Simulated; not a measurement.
LiPb: strain energy, fitted

LiPb, Pm-3m, a = 3.515 Å. The structure is a COD entry; whether it is the stable form wasn't checked. The program: PBEsol, PAW, 420 eV, Γ-centred 12×12×6 mesh on 6 atoms, Gaussian smearing 0.10 eV; no spin polarisation. Series: biaxial strain in the a-b plane, c and atoms relaxed; x is the strain in per cent. The axes a, b, c are those of the computed cell (4.967, 4.967, 6.096 Å), along [1 0 -1], [0 1 1], [1 -1 1] of the cell named above. y is the free energy over the unstrained cell, V0 = 21.707 Å³/atom.

```
x (%) y (meV/atom)
 -3.0          7.60
 -2.0             ?
 -1.0          0.61
  0.0          0.00
  1.0          1.19
  2.0          3.83
  3.0          7.88
```

Fit y = c2 x² + c3 x³ to the other rows, turn c2 into a modulus, and predict the missing energy.

Least squares on the rows shown. y = 0.8678 x² + 0.007224 x³. In eV per unit strain² c2 is 8.678; M is the biaxial modulus (E = M V0 ε²): 8.678 × 160.2 / (21.707) = 64 GPa. The unstrained cell keeps some stress along the strain, worth a slope of 0.33 meV/atom per %, which the form leaves out. With a term in x⁴ added, the coefficient of x² becomes 0.9874, 14 % more, which shows how far this figure hangs on the form. At x = -2.0 the fit asked for gives 3.41 meV/atom. The run gave 3.17 meV/atom, so the fit is 0.24 meV/atom too high, within twice the rms miss on the fitted rows (0.23 meV/atom).

Spin–orbit coupling is left out, which can shift energies with elements as heavy as these.

Cost: 7 runs of about 10 core-minutes in all, on Arm Neoverse V1 (shared hosts).